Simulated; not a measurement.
## SrTl: hydrostatic pressure series

All numbers below come from DFT PBE, scalar-relativistic, plane waves, PAW. (420 eV cutoff, 10×10×10 k-mesh, Gaussian smearing of 0.10 eV, no spin polarisation)

The relaxed crystal:

```xyz
2
Lattice="4.1119 0.0000 0.0000 0.0000 4.1119 0.0000 0.0000 0.0000 4.1119" Properties=species:S:1:pos:R:3 pbc="T T T"
Sr    0.0000    0.0000    0.0000
Tl    2.0559    2.0559    2.0559
```

Cell and atoms are relaxed at each pressure within the symmetry of the start, at zero temperature, so transitions that lower the symmetry aren't seen. The k-mesh given is that at zero pressure and may differ at others. a, b and c are the lengths of the cell vectors above.

Spin–orbit coupling is left out, which can shift energies with elements as heavy as these.

| P (GPa) | V (Å³/atom) | V/V0 | a (Å) | b (Å) | c (Å) |
| --- | --- | --- | --- | --- | --- |
| -2 | 38.47 | 1.107 | 4.253 | 4.253 | 4.253 |
| 0 | 34.76 | 1.000 | 4.112 | 4.112 | 4.112 |
| 2 | 32.52 | 0.936 | 4.022 | 4.022 | 4.022 |
| 5 | 30.25 | 0.870 | 3.926 | 3.926 | 3.926 |
| 10 | 27.59 | 0.794 | 3.807 | 3.807 | 3.807 |
| 20 | 24.53 | 0.706 | 3.661 | 3.661 | 3.661 |
| 40 | 21.22 | 0.610 | 3.488 | 3.488 | 3.488 |

Task: What bulk modulus and pressure derivative fit these points?

Result: A third-order Birch–Murnaghan fit gives B0 = 25 GPa and B0' = 4.6.

Run times: 7 of the runs behind this (inputs of 2 atoms) needed 12 to 37 s of wall time each (median 21 s), on one thread of Intel Xeon at 2.5 GHz (Skylake/Cascade Lake), where recorded. For example: PBE cell relaxation, 37 s. Some hosts were shared, and the program was a development build.
